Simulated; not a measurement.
Time against size: r2SCAN, supercells of SiO2, on 8 × H100

Program: an electronic-structure code. No other job shared the machine, and each run was timed once from launch to exit. Hardware: a node with eight NVIDIA H100 80GB cards and 96 AMD EPYC 7R13 cores. Times and memory are rounded to two significant figures, and ratios are formed from the unrounded values. A row is a single run, so small differences between rows aren't established. Precision is the program's default, which can work at lower precision in parts of a run. Card memory is the largest of readings taken every 0.4 s, so short peaks can be missed, and it isn't given for runs under about 3 s. It shows what a run took, which needn't be the least that it can run in: the program holds more work at once where threads and free memory allow.

The smallest member is a 3×3×4 supercell of SiO2 (I-42d), atoms displaced at random by about 0.04 Å along each cell vector. Its input:

```yaml
crystal:
  lattice:
    - [-7.431870, 7.431870, 10.967013]
    - [7.431870, -7.431870, 10.967013]
    - [9.909160, 9.909160, -14.622684]
  atoms:
    - { symbol: Si, position: [0.006157, -0.001745, 0.000780] }
    - { symbol: Si, position: [0.250386, 0.085533, 0.122231] }
    - { symbol: O, position: [0.123908, 0.071950, 0.084574] }
    # ... 212 more atoms, left out here ...
    - { symbol: O, position: [0.961483, 0.677263, 0.912226] }
kpoints:
  mp_grid: { grid: [1, 1, 1] }
hamiltonian:
  xc: r2scan
  pseudopotentials: { paw: { folder: soft_1 } }
scf:
  occupations: { method: fixed }
output: { forces: true }
```

The program chose a cutoff of 500 eV. The folder soft_1 holds one of the program's own sets of PAW files, generated with PBE and used with every functional where the input names it. For this functional the program regenerates the frozen cores at set-up.

Command, without the flags for output files and display:

```bash
dft run input.yaml --backend cuda --devices 0,1,2,3,4,5,6,7
```

| atoms | electrons | k mesh | k points | plane waves | dense FFT grid | bands at the start | SCF iterations | threads | the cards share | wall time | SCF clock | outside it | host memory (GiB) | fullest card (GiB) | remarks |
| --- | --- | --- | --- | --- | --- | --- | --- | --- | --- | --- | --- | --- | --- | --- | --- |
| 216 | 1152 | 1×1×1 | 1 | 82033 | 120×120×150 | 792 | 10 | 48 | the one k point, in part | 9.7 s | 2.6 s | 7.1 s | 3.3 | 10 | bands 792→760 |
| 384 | 2048 | 1×1×1 | 1 | 145601 | 150×150×150 | 1408 | 10 | 48 | the one k point, in part | 12 s | 4.3 s | 7.8 s | 4.0 | 19 | bands 1408→1358 |
| 480 | 2560 | 1×1×1 | 1 | 182237 | 150×150×192 | 1760 | 11 | 48 | the one k point, in part | 15 s | 5.8 s | 8.7 s | 4.7 | 26 | bands 1760→1699 |
| 1080 | 5760 | 1×1×1 | 1 | 410119 | 225×192×225 | 3960 | 11 | 48 | the one k point, in part | 45 s | 18 s | 27 s | 10 | 47 | tables rebuilt; bands 3960→3832; real-space projectors |
| 1512 | 8064 | 1×1×1 | 1 | 574123 | 225×225×270 | 5544 | 11 | 48 | the one k point, in part | 120 s | 62 s | 53 s | 62 | 64 | card 64 of 80 GiB; tables rebuilt; subspace 4→2; XC on CPU; bands 5544→5368; real-space projectors |

The SCF clock is the program's own. It runs from the start of the first SCF loop to the final result and holds forces, stress, later SCFs and response steps. Outside it lie start-up, exit and the set-up ahead of the first loop, which depends on the cell and the method.

Runs at Γ alone can use real arithmetic, which is cheaper than at other k points.

«tables rebuilt»: for want of memory the program worked from the factors of the projector tables and didn't hold the whole tables, which saves memory and can cost time. «subspace a→b»: the factor that sizes the eigensolver's work panels (the Davidson subspace factor) was cut from a to b to fit the card. «XC on CPU»: exchange-correlation moved to the CPU for want of card memory. «bands a→b»: once the levels showed a gap the program dropped high empty bands and went on with b of the a at the start. «real-space projectors»: the card applied the projectors on the grid points about the atoms, another method than in rows without this remark. «card a of b GiB» or «host a of b GiB»: the run took three quarters or more of a card's memory (or the program reckoned to fill 85 % of what was free), or 60 % or more of the host memory that it had. The program fits its work to the free memory, so such a run may be limited by memory even where its log doesn't say so. Rows whose remarks tell of memory aren't like for like with rows without. Of long logs only the start and the end were kept, so a limit that memory set in between can be missed. Where the cards share one k point, they share only part of the work.

One k point is too coarse a mesh for the properties of small cells; the series shows cost alone.

Of the smallest member's 9.7 s, 7.1 s lies outside the SCF clock, so the wall time grows less with size than the clocked work: from 216 to 480 atoms the wall time changes by a factor of 1.5, and the time on the SCF clock by 2.2.

From 216 to 480 atoms the time on the SCF clock grows as N^1.0: a straight line in log t against log N through the 3 rows with 216, 384, 480 atoms, which misses none by more than 6 %. This is a local slope, which needn't hold at other sizes, and it lies below the formal N^3 of the method.

Question: How long does the member with 750 atoms take (1×1×1 mesh, 1 k point, 284623 plane waves, 2750 bands)?

Answer: 24 s, in 11 SCF iterations, with 6.7 GiB of host memory and 52 GiB on the fullest card. Of the wall time 11 s is on the SCF clock and 13 s outside. The cards share the one k point, in part, with 48 host threads. Remarks: bands 2750→2659. For the SCF clock (11 s) the power law gives 8.6 s, under by 19 %.
